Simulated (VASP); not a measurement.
# Ti3InC (Pm-3m) in VASP: further runs, part 2 of 2

VASP 6.6.1.

**3. Equation of state, vdW-DF (cell strained at random at fixed volume)**

File run.py:

```python
from ase.calculators.vasp import Vasp
from ase.eos import EquationOfState
from ase.io import Trajectory
from ase.io import read
from ase.units import GPa

atoms = read('Ti3InC.cif')
calc = Vasp(
    directory='calc',
    xc='vdw-df',
    pp='PBE',
    setups='minimal',
    prec='Accurate',
    encut=500,
    ediff=1e-07,
    ismear=-1,
    sigma=0.02,
    lreal=False,
    lasph=True,
    nelm=60,
    algo='Normal',
    isif=2,
    lwave=False,
    lcharg=False,
    kpts=[7, 6, 6],
    gamma=True,
)
atoms.calc = calc
cell = atoms.cell.copy()
volumes, energies = [], []
traj = Trajectory('eos.traj', 'w')
for x in [0.94, 0.96, 0.98, 1.0, 1.02, 1.04, 1.06]:
    atoms.set_cell(cell * x ** (1 / 3), scale_atoms=True)
    volumes.append(atoms.get_volume())
    energies.append(atoms.get_potential_energy())
    traj.write(atoms)
    print(f'{x:5.2f} {volumes[-1]:12.5f} {energies[-1]:14.6f}')

v0, e0, B = EquationOfState(volumes, energies, eos='birchmurnaghan').fit()
print(f'V0 = {v0:.4f} A^3, E0 = {e0:.6f} eV, B = {B / GPa:.2f} GPa')
```

File Ti3InC.cif:

```cif
data_Ti3InC
_cell_length_a 4.18169145
_cell_length_b 4.26457712
_cell_length_c 4.26392883
_cell_angle_alpha 88.45774874
_cell_angle_beta 90.69803966
_cell_angle_gamma 88.69803183
_space_group_name_H-M_alt 'P1'
_space_group_name_Hall 'P 1'
_space_group_IT_number 1
loop_
_space_group_symop_operation_xyz
'x,y,z'
loop_
_atom_site_label
_atom_site_type_symbol
_atom_site_symmetry_multiplicity
_atom_site_Wyckoff_symbol
_atom_site_fract_x
_atom_site_fract_y
_atom_site_fract_z
_atom_site_occupancy
In1 In 1 a 0.0000000000 0.0000000000 0.0000000000 1
Ti1 Ti 1 a 0.0000000000 0.5000000000 0.5000000000 1
Ti2 Ti 1 a 0.5000000000 0.0000000000 0.5000000000 1
Ti3 Ti 1 a 0.5000000000 0.5000000000 0.0000000000 1
C1 C 1 a 0.5000000000 0.5000000000 0.5000000000 1
```

Potentials or basis: VASP PAW PBE potentials, release 64 (In, Ti, C).

Launch:

```
python run.py
```

Log:

```text
<dir> UserWarning: vdW has been enabled, however no location for the vdw_kernel.bindat file has been specified. Set ASE_VASP_VDW environment variable to copy the vdW kernel.
  warnings.warn(
 0.94     71.42672     -25.513383
 0.96     72.94643     -25.662231
 0.98     74.46615     -25.772662
 1.00     75.98587     -25.848432
 1.02     77.50558     -25.892925
 1.04     79.02530     -25.909194
 1.06     80.54502     -25.899995
V0 = 79.2115 A^3, E0 = -25.909392 eV, B = 138.21 GPa
```

OUTCAR:

```text
ENCUT = 500.000000
   EDIFF = 1.00e-07
   GGA = RE
   PREC = Accurate
   ISIF = 2
   ISMEAR = -1
   NELM = 60
   LASPH = .TRUE.
   LREAL = .FALSE.

 ion  position               nearest neighbor table
   1  0.000  0.000  0.000-   4 3.01   4 3.01   3 3.03   3 3.03   2 3.03   2 3.03   3 3.06   3 3.06
                             4 3.08   4 3.08   2 3.12   2 3.12
[... 609 lines left out ...]
  energy-cutoff  :      500.00
  volume of cell :       80.55
      direct lattice vectors                 reciprocal lattice vectors
     4.263706222  0.000000000  0.000000000     0.234537735 -0.005330467  0.003003636
     0.098798789  4.347094932  0.000000000     0.000000000  0.230038685 -0.006259360
    -0.052965364  0.118244612  4.345625442     0.000000000  0.000000000  0.230116473

 POSITION                                       TOTAL-FORCE (eV/Angst)
 -----------------------------------------------------------------------------------
      0.00000      0.00000      0.00000         0.000000     -0.000000      0.000000
      0.02292      2.23267      2.17281         0.000000     -0.000000      0.000000
      2.10537      0.05912      2.17281         0.000000     -0.000000      0.000000
      2.18125      2.17355      0.00000         0.000000     -0.000000      0.000000
      2.15477      2.23267      2.17281        -0.000000      0.000000      0.000000
 -----------------------------------------------------------------------------------
    total drift:                                0.000000     -0.000000     -0.000000

  FREE ENERGIE OF THE ION-ELECTRON SYSTEM (eV)
  ---------------------------------------------------
  free  energy   TOTEN  =       -25.9034713105 eV

  energy  without entropy=      -25.8965187819  energy(sigma->0) =      -25.89999505

Total vdW correction in eV:      3.8119105
```

INCAR:

```text
AGGAC = 0.000000
ENCUT = 500.000000
SIGMA = 0.020000
EDIFF = 1.00e-07
ALGO = Normal
GGA = RE
PREC = Accurate
ISIF = 2
ISMEAR = -1
NELM = 60
LASPH = .TRUE.
LCHARG = .FALSE.
LUSE_VDW = .TRUE.
LWAVE = .FALSE.
LREAL = .FALSE.
```

Wall time 11 min (1 thread of AMD EPYC 9R45 (Zen 5), shared host); peak memory 0.47 GiB.

Results:

| Item | Value |
| --- | --- |
| Equilibrium volume | 15.84 Å³/atom |
| Bulk modulus at fixed shape and positions | 138 GPa |
| Pressure derivative of the bulk modulus | 4.3 |

Energy against volume, from the lowest point:
| volume (Å³/atom) | energy (meV/atom) |
| --- | --- |
| 14.285 | 79.16 |
| 14.589 | 49.39 |
| 14.893 | 27.31 |
| 15.197 | 12.15 |
| 15.501 | 3.25 |
| 15.805 | 0.00 |
| 16.109 | 1.84 |

Caveat: the cell was scaled at fixed shape and fractional positions, which overstates the stiffness of a crystal with free parameters, most of all of layers and chains; the PAW data sets were made with another functional, which shifts forces and pressure a little.
